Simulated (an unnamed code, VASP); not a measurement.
# Na27F28 (start site: F_i (8-fold void)): VASP beside the unnamed code

Wanted: the spread between two codes on one cell, functional and k mesh. Of the first pair: The structure shown is the start of the unnamed-code relaxation below; VASP solves that cell, so the two are compared at the walk's first step.

Method: plane waves, with VASP 6.6.1 beside it; HSE06, in the unnamed code.

### 1. Starting point

The cell holds 55 atoms: 27 Na and 28 F. Its edges and angles: a = 9.816 Å, b = 9.816 Å, c = 9.816 Å, α = 60.0°, β = 60.0°, γ = 60.0°. It derives from NaF (NaF (Fm-3m)). Nearest the centre at fractional (0.250, 0.250, 0.917): F55 at 0.01 Å, Na4 at 2.03 Å, Na10 at 2.04 Å, Na15 at 2.04 Å, Na13 at 2.04 Å, F30 at 2.44 Å, F33 at 2.44 Å, F28 at 2.44 Å. The cell carries charge −1.

Coordinates:

```cif
data_structure
_symmetry_space_group_name_H-M 'P 1'
_symmetry_Int_Tables_number 1
_cell_length_a 9.8164
_cell_length_b 9.8164
_cell_length_c 9.8164
_cell_angle_alpha 60.000
_cell_angle_beta 60.000
_cell_angle_gamma 60.000
_cell_volume 668.87
loop_
_atom_site_label
_atom_site_type_symbol
_atom_site_fract_x
_atom_site_fract_y
_atom_site_fract_z
_atom_site_occupancy
Na1 Na 0.99762 0.99705 0.00180 1
Na2 Na 0.99769 0.99712 0.33812 1
Na3 Na 0.00014 0.99957 0.66760 1
Na4 Na 0.99618 0.33445 0.00223 1
Na5 Na 0.99769 0.33395 0.33827 1
Na6 Na 0.99777 0.33373 0.66508 1
Na7 Na 0.99741 0.67063 0.00202 1
Na8 Na 0.00101 0.66602 0.33395 1
Na9 Na 0.99769 0.67034 0.66501 1
Na10 Na 0.33495 0.99568 0.00173 1
Na11 Na 0.33438 0.99712 0.33812 1
Na12 Na 0.33459 0.99690 0.66479 1
Na13 Na 0.33474 0.33459 0.00223 1
Na14 Na 0.33243 0.33186 0.33517 1
Na15 Na 0.33546 0.33431 0.66235 1
Na16 Na 0.33251 0.66746 0.99957 1
Na17 Na 0.33243 0.66753 0.33503 1
Na18 Na 0.33445 0.67041 0.66494 1
Na19 Na 0.67099 0.99705 0.00180 1
Na20 Na 0.66660 0.00043 0.33380 1
Na21 Na 0.67121 0.99697 0.66472 1
Na22 Na 0.66796 0.33186 0.99964 1
Na23 Na 0.66811 0.33186 0.33503 1
Na24 Na 0.67099 0.33387 0.66494 1
Na25 Na 0.66796 0.66739 0.99964 1
Na26 Na 0.66652 0.66609 0.33387 1
Na27 Na 0.66667 0.66595 0.66825 1
F28 F 0.14860 0.14846 0.22165 1
F29 F 0.16856 0.16798 0.49905 1
F30 F 0.14889 0.14760 0.81592 1
F31 F 0.16596 0.50207 0.16985 1
F32 F 0.16604 0.50186 0.49710 1
F33 F 0.14832 0.55473 0.81621 1
F34 F 0.16596 0.82939 0.16971 1
F35 F 0.16849 0.83148 0.49897 1
F36 F 0.16849 0.83134 0.83580 1
F37 F 0.50250 0.16539 0.16971 1
F38 F 0.50272 0.16532 0.49681 1
F39 F 0.55530 0.14774 0.81578 1
F40 F 0.50020 0.49962 0.16741 1
F41 F 0.50250 0.50193 0.49703 1
F42 F 0.50250 0.50193 0.83314 1
F43 F 0.50236 0.82939 0.16971 1
F44 F 0.50394 0.83170 0.49948 1
F45 F 0.50272 0.82917 0.83306 1
F46 F 0.82997 0.16539 0.16971 1
F47 F 0.83198 0.16798 0.49905 1
F48 F 0.83184 0.16798 0.83587 1
F49 F 0.82975 0.50200 0.16993 1
F50 F 0.83227 0.50337 0.49962 1
F51 F 0.82997 0.50178 0.83328 1
F52 F 0.83220 0.83177 0.17137 1
F53 F 0.83234 0.83162 0.49955 1
F54 F 0.83184 0.83126 0.83587 1
F55 F 0.25053 0.25010 0.91655 1
```

### 2. The unnamed code: relaxation, HSE06

The unnamed code runs on its default PAW (the set named soft_2) files.

The two programs are compared at the cell with which this relaxation starts, whose forces are those of its first step.

File input.yaml:

```yaml
crystal:
  checkpoint: "../qm1.relax.run"
  host: checkpoint
total_charge: -1
basis:
  ecutwfc: 420
  xc_grid: 2
hamiltonian:
  xc: hse06
kpoints:
  mp_grid: { grid: [1, 1, 1] }
scf:
  occupations: { method: fixed }
  max_iter: 80
output:
  forces: true
  charged_corrections:
    epsilon: 1.9
    static_epsilon: 5.29
    defect_position: [0.25, 0.25, 0.916667]
relax:
  f_tol: 0.03
  max_steps: 40
  escape_saddle: false
checkpoint:
  read: "../qm1.relax.run"
  write: "../qm1.hrelax.run"
  compress: false
  write_wavefunctions: true
  write_every: 100000
```

The run is started by

```console
$ dft run input.yaml --threads 32 --pin off --max-ram 84787MiB --backend cuda --events-out ev --progress --plain --runs-dir out --max-vram 78GiB
```

Numbers of over 12 decimals in the logs are rounded to 6 here.

The program printed:

```text
Warning: checkpoint.read: hamiltonian.xc differs: saved pbesol, current hse06; the SCF iterates under this deck's functional from the saved state
crystal.checkpoint: the structure is that of <dir>, a `relax` run, at its step 5: its result, under pbesol at a charge of -1 e; 55 atoms read, 0 with a starting moment; this deck's functional is hse06; crystal.structure_sha256 for this input is
exact exchange: scf.exx.singularity resolves to wigner_seitz, which cuts the screened interaction at the faces of the exchange supercell's Wigner-Seitz cell, so that each pair interacts once, at the shortest of its separations (the periodic images that this leaves out come, for a point-like exchange hole, to about 0.017 eV on a filled level). The cut falls within the interaction's reach, and what an exchange supercel
Engine: dft, aarch64-unknown-linux-gnu
Pseudopotentials: kind: paw
Pseudopotential: Na, paw, valence charge 9, recommended cutoff 420 eV (normal), Na.paw
Pseudopotential: F, paw, valence charge 7, recommended cutoff 420 eV (normal), F.paw
Functional definition: HSE06
  parameter a = 0.25
  parameter omega = 0.11/bohr
  exchange = pbe_x - a*pbe_x_sr(omega) + a*exact_x_sr(omega)
  correlation = pbe_c
davidson cushion auto → on  (no smearing: the cushion is to keep the highest requested band from converging to the state above it; pin scf.eigensolver.cushion to override)
device memory: the entry about to start is reckoned to put 2.8 GiB on a device that reports 174.2 GiB free (of which the cap on the GPU budget leaves the run 78.0 GiB)
GPU FFT provider: cuFFT
GPU libraries: cuBLAS 13.8.1, cuFFT 12.4.0, cuSOLVER 12.3.2
GPU matrix products: emulated (plane waves: as basis.precision tells), large ones in fixed point in workspaces of 1.00 GiB
Crystal: 55 atoms, lattice volume = 668.870 Å³
Basis set: ecut = 420 eV, 13107 PW (Γ), exchange–correlation on 144×144×144 points (8 copies of the dense FFT grid, shifted against one another)
Bands: 275, of which v1, the nominal top of the filled ones, is band 220 counted from 1 (219 counted from 0)
Symmetry: 1 space group operations
Space group: P1 (ITA 1), of the structure as read, at distance tolerance 8.7e-5 Å
k-points: 1
Non-local potential: Na, projectors of the file, l = 0: 3, l = 1: 2, l = 2: 1
Non-local potential: F, projectors of the file, l = 0: 2, l = 1: 2, l = 2: 1
PAW form: soft (Blöchl's): semilocal exchange-correlation on the pseudo side does not see the compensation charge
PAW frozen core: Na, regenerated for the run's functional, and the local potential with it (the file was generated under x = pbe(κ = 0.804, μ = 0.219515), c = pbe(β = 0.066725))
PAW frozen core: F, regenerated for the run's functional, and the local potential with it (the file was generated under x = pbe(κ = 0.804, μ = 0.219515), c = pbe(β = 0.066725))
PAW one-centre angular grid: Na, 110 points (default); XC on 96 Gauss nodes
PAW one-centre angular grid: F, 110 points (default); XC on 64 Gauss nodes
Initial density: read from a saved state, or passed on in memory by an earlier SCF of this step, an earlier step, the calling program or the single point that the run made first
Initial wavefunctions: pseudopotential atomic-orbital guess
GPU buffer pool allocated for 373248 grid points (all kernels)
GPU transforms: local potential and band sums: pruned to the plane-wave sphere, on 72×72×72
Functional: x = pbe(κ = 0.804, μ = 0.219515), c = pbe(β = 0.066725), warm-up for x = pbe(κ = 0.804, μ = 0.219515) + 0.25 (exact − pbe) at short range (hse, ω = 0.207870 Å⁻¹), c = pbe(β = 0.066725); HSE06 as pw.x's `hse` composes it (authors' and Libxc's form: `xc: wpbeh`)
iter 1 solved again at ethr=1.64e-4 eV; its pass at ethr=1.00e-1 eV (dr2=7.20e-1 eV) is discarded
SCF iter   1: F=—  HF=-62831.848418 eV  |Δ(HF+E_count)|=         —  Δρ=1.24e-2  dr2=6.26e-1  Hψ=1838
preconditioner: auto → none  [insulator: Δε(μ)=4.657 eV  Ē_g=23.399 eV  n_scr=168 (ndim 8)  ℏωp=28.2 eV  f_vac=0.108]
SCF iter   2: F=—  HF=-62831.688101 eV  |Δ(HF+E_count)|=   1.60e-1  Δρ=5.75e-3  dr2=1.21e-1  Hψ=757
iter 3 solved again at ethr=1.73e-7 eV; its pass at ethr=2.75e-5 eV (dr2=7.60e-4 eV) is discarded
SCF iter   3: F=—  HF=-62831.650259 eV  |Δ(HF+E_count)|=   3.78e-2  Δρ=4.18e-4  dr2=7.90e-4  Hψ=1340
SCF iter   4: F=—  HF=-62831.650244 eV  |Δ(HF+E_count)|=   1.53e-5  Δρ=1.28e-4  dr2=6.58e-5  Hψ=793
SCF iter   5: F=—  HF=-62831.650313 eV  |Δ(HF+E_count)|=   6.92e-5  Δρ=1.03e-4  dr2=4.27e-5  Hψ=774
SCF iter   6: F=—  HF=-62831.650304 eV  |Δ(HF+E_count)|=   9.22e-6  Δρ=7.42e-6  dr2=1.31e-7  Hψ=680
SCF iter   7: F=-62831.650305 eV  HF=-62831.650304 eV  |Δ(HF+E_count)|=   4.98e-7  Δρ=3.76e-6  dr2=4.12e-8  Hψ=929
SCF 1 converged in 7 iterations: F = -62831.650305 eV  dr2 = 4.12e-8
  greatest PAW one-centre occupation: 0.999 electrons in one spin orbital (limit 2), on the Na atom at site 12 (counted from 0), in its partial waves of l = 0
device memory: the entry about to start is reckoned to put 3.8 GiB (of the 3.9 GiB reckoned in all, the device holds 0.1 GiB already) on a device that reports 174.1 GiB free (of which the cap on the GPU budget leaves the run 77.9 GiB)
GPU FFT provider: cuFFT
GPU libraries: cuBLAS 13.8.1, cuFFT 12.4.0, cuSOLVER 12.3.2
[...]
Frozen-core exchange: fock
iter 1 solved again at ethr=8.44e-5 eV; its pass at ethr=1.00e-1 eV (dr2=3.71e-1 eV) is discarded
[...]
preconditioner: auto → none  [insulator: Δε(μ)=6.769 eV  Ē_g=26.478 eV  n_scr=168 (ndim 8)  ℏωp=28.2 eV  f_vac=0.115]
SCF iter   2: F=—  HF=-62832.066965 eV  |Δ(HF+E_count)|=   1.66e-1  Δρ=5.01e-3  dr2=5.34e-2  Hψ=703
SCF iter   3: F=—  HF=-62832.140190 eV  |Δ(HF+E_count)|=   7.32e-2  Δρ=1.88e-3  dr2=1.85e-2  Hψ=636
SCF iter   4: F=—  HF=-62832.133949 eV  |Δ(HF+E_count)|=   6.24e-3  Δρ=5.86e-4  dr2=1.96e-3  Hψ=605
SCF iter   5: F=—  HF=-62832.133547 eV  |Δ(HF+E_count)|=   4.01e-4  Δρ=1.21e-4  dr2=3.14e-4  Hψ=742
SCF iter   6: F=—  HF=-62832.135351 eV  |Δ(HF+E_count)|=   1.80e-3  Δρ=3.34e-4  dr2=4.74e-4  Hψ=997
SCF iter   7: F=-62832.135191 eV  HF=-62832.135196 eV  |Δ(HF+E_count)|=   1.55e-4  Δρ=3.69e-5  dr2=1.59e-5  Hψ=890
SCF 2 stopped early in 7 iterations: F = -62832.135191 eV  dr2 = 1.59e-5
  Residual-converged pass: ⟨swp⟩=3.0  Hψ=652  notcnv=0  max |occ|·‖R‖ = 5.9e-6 eV (tolerance 6.7e-6 eV)  dr2=1.59e-5  dr2_onsite=4.12e-7  max |Δocc| = 0.0e0
hybrid outer 1: dexx = +9.347e-2 eV, tail = 1.71e-4 eV
GPU FFT provider: cuFFT
GPU libraries: cuBLAS 13.8.1, cuFFT 12.4.0, cuSOLVER 12.3.2
GPU matrix products: emulated (plane waves: as basis.precision tells), large ones in fixed point in workspaces of 1.00 GiB
GPU buffer pool allocated for 373248 grid points (all kernels)
GPU transforms: local potential and band sums: pruned to the plane-wave sphere, on 72×72×72
Exchange kernel: α = 0.2500, screened, ω = 0.2079 Å⁻¹, Wigner–Seitz truncation, v(0) = 847.1960 eV·Å³, q-mesh 1×1×1, nearest image of the exchange supercell L = 9.82 Å, pair-density grid 40×40×40, without the augmentation charges, whose exchange is taken in its separable form (sized by the pseudopotential files, 54×54×54 at the most)
Frozen-core exchange: fock
SCF iter   1: F=—  HF=-62832.135261 eV  |Δ(HF+E_count)|=         —  Δρ=8.27e-5  dr2=3.06e-5  Hψ=690
preconditioner: auto → none  [insulator: Δε(μ)=6.611 eV  Ē_g=26.385 eV  n_scr=168 (ndim 8)  ℏωp=28.2 eV  f_vac=0.139]
SCF iter   2: F=—  HF=-62832.135251 eV  |Δ(HF+E_count)|=   1.04e-5  Δρ=1.85e-5  dr2=6.10e-7  Hψ=813
SCF iter   3: F=—  HF=-62832.135252 eV  |Δ(HF+E_count)|=   1.67e-6  Δρ=7.72e-6  dr2=1.97e-7  Hψ=889
SCF iter   4: F=-62832.135252 eV  HF=-62832.135252 eV  |Δ(HF+E_count)|=   5.23e-8  Δρ=4.38e-6  dr2=8.01e-8  Hψ=832
SCF 3 converged in 4 iterations: F = -62832.135252 eV  dr2 = 8.01e-8
  Residual-converged pass: ⟨swp⟩=2.0  Hψ=426  notcnv=0  max |occ|·‖R‖ = 6.1e-6 eV (tolerance 6.7e-6 eV)  dr2=8.02e-8  dr2_onsite=5.57e-9  max |Δocc| = 0.0e0
hybrid outer 2: dexx = +1.799e-6 eV, tail = 2.05e-7 eV, Δε = 2.53e-3 eV (about 9.55e-5 eV left of the loop's levels), ΔF = 7.27e-4 eV/Å (tail 3.03e-4)
relax step   1: F+E_penalty+E_count = -62832.13525241 eV  Δ(F+E_penalty+E_count) = +0.000e0 eV  max|allowed force component| = 2.401e-2 eV/Å  Δτ_max = 0.0000 Å  (18 SCF iters, accepted)
hybrid SCF converged: 2 outer / 11 inner (+7 warm-up), last move |dexx| = 1.80e-6 eV, tail = 2.05e-7 eV
Stability not checked: this state was not tested for a lower state beside it, because the functional holds exact exchange (a hybrid, or Hartree-Fock), whose exchange loop this test does not read (fock_operator; see scf.lower_state_search)
Free energy (F): -62832.135252 eV
Frozen-core exchange: fock
Harris-Foulkes:  -62832.135252 eV  (|F-HF|=7.31e-8)
Internal energy: -62832.135252 eV  (E = F + TS)
E sigma→0 (E₀):  -62832.135252 eV
Fermi energy:    1.396122 eV
--- Per-component energies (eV) ---
  E_band       = -7482.076818
  E_kinetic    = 9182.349745
  E_local      = -46212.678904  (includes V_loc(G=0)·N_el)
  E_nonlocal   = 5140.254880
  E_hartree    = 16460.619283
  E_xc         = -2675.896079
  E_vxc        = -3403.201661  (∫ρ·V_xc dr)
  E_exx        = -1916.656492  (= α·E_x^exact, valence–valence)
  E_paw        = -11475.800751  (= ΣΔE_a)
  E_vpaw       = -1276.793995  (= ΣTr[D̂ρ^β])
  E_aug_tail   = 0.056963  (compensation charges beyond the density's cutoff)
  E_ewald      = -31332.622736
  E_core_change = -1.761166  (= ΣΔE_core)
  E_smearing   = -0.000000  (= −TS)
  E_closure    = 0.000003  (closes the sum)
  E_deformation_potential = -13.122970  (in the stress; not in F)
  Σ components = -62832.135252   (vs F -62832.135252, Δ=0.00e0)
--- Forces (eV/Å), atoms counted from 1 ---
  atom   1  Na    -0.00346311    -0.00413041     0.01150948
  atom   2  F      0.02200617     0.02378691    -0.02401483
  atom   3  Na     0.00363197     0.00372086     0.01257574
  atom   4  F     -0.00142215     0.00053015    -0.00083863
  atom   5  Na    -0.00060349     0.00001155     0.00015830
  atom   6  F     -0.01953327    -0.02252415    -0.01993005
  [... 49 more lines of this table ...]
  max |Σ_I F_I| component: 1.43e-4 eV/Å
--- Charged-cell corrections in eV (Makov–Payne, q = -1.000 e, ε = 5.290) ---
  F (periodic)     = -62832.135252  (uncorrected; the corrections below are reported, never added to it)
  E_corr1          = +0.449495  (monopole, q²α_M/2εL)
  F Makov-Payne    = -62831.685757  (F + E_corr1; no measured alignment; for a localised charge, not one spread in a band: unchecked)
  no potential alignment in this run, which stands beside a crystal: run the host's input off dft write-host-input, and read the two finished runs by dft place-levels (neither reads a slab, a wire or a sheet, whose cell leaves a vacuum)
--- Band table (eV) ---
  k-point 0: bands = ["-50.9699", "-50.9659", "-50.9656", "-50.9653", "-50.9287", "-50.9251", "-50.9249", "-50.9245", "-50.9229", "-50.9224", "-50.8682", "-50.5649", "-50.5618", "-50.5613", "-50.5603"
  guard bands above this table: 25 of the run's 275 bands. The solve was not asked for them (output.publish_guard_bands: true or output.eigenvalues: true publishes all)
--- Relaxed structure (1 steps of the walk, 1 accepted, 0 SCFs on fresh bases) ---
  F+E_penalty+E_count = -62832.13525241 eV   max|allowed force component| = 2.401e-2 eV/Å
  atoms:
    - { symbol: Na, position: [-0.00235938, -0.00297638, 0.00182939] }
    - { symbol: F, position: [0.148604, 0.148490, 0.221604] }
    - { symbol: Na, position: [-0.00228187, -0.00286354, 0.338159] }
    - { symbol: F, position: [0.168514, 0.168011, 0.499021] }
    - { symbol: Na, position: [0.000129457, -0.000404536, 0.667595] }
    - { symbol: F, position: [0.148863, 0.147614, 0.815897] }
  [... 49 more lines of this table ...]
```

Wall time 3 s (1 × NVIDIA GB200 (shared by up to 2 runs) with 32 threads of Arm Neoverse V2, shared host); peak memory 1.4 GiB.

(Continued in part 2 of 2.)

[Lines on the potential files, build, host, timing and source positions are cut from VASP's logs without a mark.]

[Logs are printed without paths, hosts, clocks, repeated set-up lines and the standing remarks that a program may print on its own settings, such as how far it seeks lower states.]

[Hosts, paths, dates, database ids (printed as entryN), source tags and the programs' standing remarks are cut or masked in the printed files.]

[VASP runs that did not converge can be left out without a line of their own.]
